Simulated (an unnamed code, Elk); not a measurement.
**Where the states of YTe lie**

```cif
data_structure
_symmetry_space_group_name_H-M 'Fm-3m'
_symmetry_Int_Tables_number 225
_cell_length_a 6.0950
_cell_length_b 6.0950
_cell_length_c 6.0950
_cell_angle_alpha 90.000
_cell_angle_beta 90.000
_cell_angle_gamma 90.000
_cell_volume 226.42
loop_
_atom_site_label
_atom_site_type_symbol
_atom_site_symmetry_multiplicity
_atom_site_Wyckoff_symbol
_atom_site_fract_x
_atom_site_fract_y
_atom_site_fract_z
_atom_site_occupancy
Y1 Y 4 a 0.00000 0.00000 0.00000 1
Te1 Te 4 b 0.50000 0.00000 0.00000 1
```

The runs use the primitive cell with vectors (0.000, 3.047, 3.047), (3.047, 0.000, 3.047), (3.047, 3.047, 0.000) Å, to which the k mesh refers.

The cell is COD entry 9008769, as deposited and not checked against the literature; nothing was relaxed.

Spin polarisation is left out, and whether a magnetic state lies lower isn't shown here.

Spin–orbit coupling is left out, though it moves levels of the heavy atoms by tenths of an eV or more.

Theory: DFT, PBE, all-electron APW+lo, Dirac cores, scalar-relativistic bands (Elk 11.2.3 with local patches).

Numerical set-up: a Γ-centred 8×8×8 k mesh, Fermi–Dirac smearing of 0.0544 eV, R·Kmax = 8 on the mean sphere radius, lmax = 10, no spin polarisation; the unnamed code's LAPW agrees with Elk's plain run of this crystal in finding no gap (where the two part, Elk's levels and gaps are left out).

(1) Which of the resolved shells contributes most within 0.3 eV of the Fermi level?

(2) Tabulate the density of states.

Results:

(1) Y d, with 38 % of all states there; Te p follows with 5 %.

(2) States per eV and cell, averaged over 0.4 eV, from -12.8 to 6.6 eV, with energies (bin centres) from the Fermi level; empty bins are left out. The partial columns, the largest 5 alone, are parts inside the muffin-tin spheres by angular momentum, or the part between the spheres (interstitial), summed over atoms of an element.
| E (eV) | total | interstitial | Y d | Te p | Te s | Te d |
| --- | --- | --- | --- | --- | --- | --- |
| -12.7 | 1.03 | 0.26 | 0.01 | 0.00 | 0.72 | 0.00 |
| -12.4 | 2.98 | 0.69 | 0.04 | 0.00 | 2.19 | 0.00 |
| -12.0 | 0.96 | 0.21 | 0.01 | 0.00 | 0.71 | 0.00 |
| -6.6 | 0.00 | 0.00 | 0.00 | 0.00 | 0.00 | 0.00 |
| -6.2 | 0.25 | 0.13 | 0.01 | 0.09 | 0.00 | 0.00 |
| -5.8 | 1.07 | 0.57 | 0.04 | 0.38 | 0.01 | 0.00 |
| -5.4 | 2.05 | 1.06 | 0.08 | 0.76 | 0.02 | 0.00 |
| -5.0 | 1.27 | 0.65 | 0.05 | 0.49 | 0.01 | 0.00 |
| -4.7 | 1.22 | 0.58 | 0.08 | 0.50 | 0.01 | 0.00 |
| -4.3 | 3.18 | 1.39 | 0.31 | 1.38 | 0.01 | 0.01 |
| -3.9 | 3.77 | 1.56 | 0.39 | 1.71 | 0.00 | 0.01 |
| -3.5 | 1.80 | 0.73 | 0.15 | 0.85 | 0.00 | 0.01 |
| -3.1 | 0.67 | 0.26 | 0.05 | 0.33 | 0.00 | 0.00 |
| -2.7 | 0.22 | 0.08 | 0.02 | 0.12 | 0.00 | 0.00 |
| -2.3 | 0.03 | 0.01 | 0.00 | 0.02 | 0.00 | 0.00 |
| -2.0 | 0.01 | 0.00 | 0.00 | 0.00 | 0.00 | 0.00 |
| -1.6 | 0.10 | 0.06 | 0.03 | 0.00 | 0.00 | 0.01 |
| -1.2 | 0.30 | 0.17 | 0.10 | 0.02 | 0.00 | 0.02 |
| -0.8 | 0.52 | 0.28 | 0.17 | 0.03 | 0.00 | 0.03 |
| -0.4 | 0.84 | 0.43 | 0.30 | 0.05 | 0.00 | 0.04 |
| 0.0 | 1.18 | 0.59 | 0.44 | 0.06 | 0.01 | 0.06 |
| 0.4 | 1.61 | 0.76 | 0.64 | 0.08 | 0.01 | 0.08 |
| 0.7 | 1.74 | 0.78 | 0.76 | 0.07 | 0.02 | 0.08 |
| 1.1 | 2.26 | 0.88 | 1.12 | 0.07 | 0.02 | 0.11 |
| 1.5 | 3.73 | 1.35 | 1.97 | 0.11 | 0.03 | 0.15 |
| 1.9 | 3.87 | 1.39 | 1.96 | 0.13 | 0.04 | 0.15 |
| 2.3 | 3.12 | 1.05 | 1.64 | 0.16 | 0.04 | 0.10 |
| 2.7 | 3.06 | 1.05 | 1.58 | 0.15 | 0.08 | 0.10 |
| 3.1 | 2.08 | 0.80 | 0.87 | 0.10 | 0.11 | 0.09 |
| 3.4 | 1.75 | 0.72 | 0.63 | 0.11 | 0.08 | 0.09 |
| 3.8 | 0.99 | 0.43 | 0.27 | 0.08 | 0.05 | 0.06 |
| 4.2 | 1.61 | 0.78 | 0.34 | 0.13 | 0.05 | 0.12 |
| 4.6 | 1.77 | 0.87 | 0.38 | 0.14 | 0.04 | 0.15 |
| 5.0 | 0.54 | 0.26 | 0.12 | 0.04 | 0.01 | 0.04 |
| 5.4 | 0.15 | 0.06 | 0.05 | 0.02 | 0.00 | 0.01 |
| 5.8 | 1.07 | 0.42 | 0.36 | 0.16 | 0.00 | 0.06 |
| 6.1 | 2.45 | 1.11 | 0.69 | 0.32 | 0.01 | 0.15 |
| 6.5 | 2.63 | 1.29 | 0.60 | 0.32 | 0.01 | 0.20 |

Wall-clock times with 2 atoms in the input: unnamed code, 41 s on one thread (processor not recorded). The times give a sense of scale. Some hosts were shared, so the times are rough. The unnamed code was a development build.
